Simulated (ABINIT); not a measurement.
Runs of ABINIT 10.8.3 (patched build) on TiSi. It takes space group Amm2 (No. 38, orthorhombic). Conventional cell: a = 3.799 Å, b = 3.613 Å, c = 4.279 Å, α = 90.00°, β = 90.00°, γ = 90.00°. Ti (site symmetry mm2) is surrounded by 8 Si at 2.62 to 2.90 Å and 4 Ti at 2.80 Å. Si (site symmetry mm2) is surrounded by 8 Ti at 2.62 to 2.90 Å and 4 Si at 2.80 Å. The cell comes from a database or a generator and needn't be the stable form of this composition.

```csv
level,gap on the mesh (eV),pressure (GPa),largest force (eV/Å)
AM05,none,-5.0,0.05
BLYP,none,(b),0.03
LDA,none,-7.5,0.03
PBEsol,none,(a),0.04
```

Alike in all rows: task band structure; potentials or basis JTH PAW PBE v2.0; no spin polarisation; cell as given; k mesh 7 × 10 × 10; cutoff (eV) 490; smearing fermi-dirac 0.05 eV.

Task: Estimate the missing entries.

Result: (a) -4.2; (b) 6.3.

Caveats: the PAW data sets were made with another functional, which shifts forces and pressure a little.

A gap of «none» marks a metal or a gap under the smearing width.

Runs at the PBE level aren't shown here.

Wall-clock times with 2 atoms in the input: PBEsol band structure, 4.8 min; LDA band structure, 5 min; AM05 band structure, 5.7 min; BLYP band structure, 5.8 min. They ran on one thread of Arm Neoverse V1. Launch command: `abinit run.abi > log 2>&1`. This isn't a like-for-like benchmark. The hosts were shared with other jobs, which can slow a run.
